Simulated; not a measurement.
Runs of the program on MnIr. Symmetry: R-3m, No. 166, trigonal system. Conventional cell: a = 2.649 Å, b = 2.649 Å, c = 12.720 Å, α = 90.00°, β = 90.00°, γ = 120.00°. Ir (site symmetry -3m) has 6 Mn at 2.61 Å and 6 Ir at 2.65 Å as nearest neighbours. Around Mn (site symmetry -3m) lie 6 Ir at 2.61 Å and 6 Mn at 2.65 Å. The cell comes from a database or a generator and needn't be the stable form of this composition.

```csv
task,level,U,cell,cutoff (eV),basis error allowed,gap on the mesh (eV),pressure (GPa),moment (μB)
density of states,PBEsol+U,"Ir d U = 4 eV, Mn d U = 4 eV",as given,300,0.001 eV/atom,none,39.2,4.52
density of states,PBEsol,-,as given,300,0.001 eV/atom,none,-7.7,1.20
single point,PBEsol,-,as given,300,0.001 eV/atom,none,-7.7,1.20
density of states,PBEsol+U,"Ir d U = 2 eV, Mn d U = 2 eV",as given,300,0.001 eV/atom,none,23.6,(a)
single point,PBEsol,-,"atoms moved at random, drawn with an rms of 0.05 Å",310,0.001 eV/atom,none,-7.1,1.14
density of states,PBEsol+U,"Ir d U = 6 eV, Mn d U = 6 eV",as given,300,0.001 eV/atom,none,48.1,4.87
```

Alike in all rows: potentials or basis all-electron LAPW, scalar-relativistic; spin collinear, ferromagnetic start; k mesh 12 × 12 × 12; smearing fermi-dirac 0.05 eV.

**Question.** Fill in the values left out.

**Answer.** (a) 3.65.

Caveats: the magnetic state may not be the lowest (some runs); U is the effective U less J, on atomic orbitals that reach past the spheres (some runs); the U is typed as a test and isn't derived for this compound (some runs); the moment fell far below its start of 4 μB, so a state of higher moment may lie lower in energy (some runs); the pressure on the cell as given is tens of GPa (some runs).

A k mesh can miss the band edges, and the runs leave out spin-orbit coupling on Ir.

A gap of «none» marks a metal or a gap under the smearing width.

Run times: 6 timed runs behind this (inputs of 2 atoms) took 1.8 to 15 min of wall time each (median 11 min), on 2 threads of Arm Neoverse V1. Launch command: `dft run input.yaml --threads 2 --pin off --max-ram 6144MiB --backend cpu --events-out ev --progress --plain --runs-dir out`. The hosts were shared with other jobs. The program was a development build.
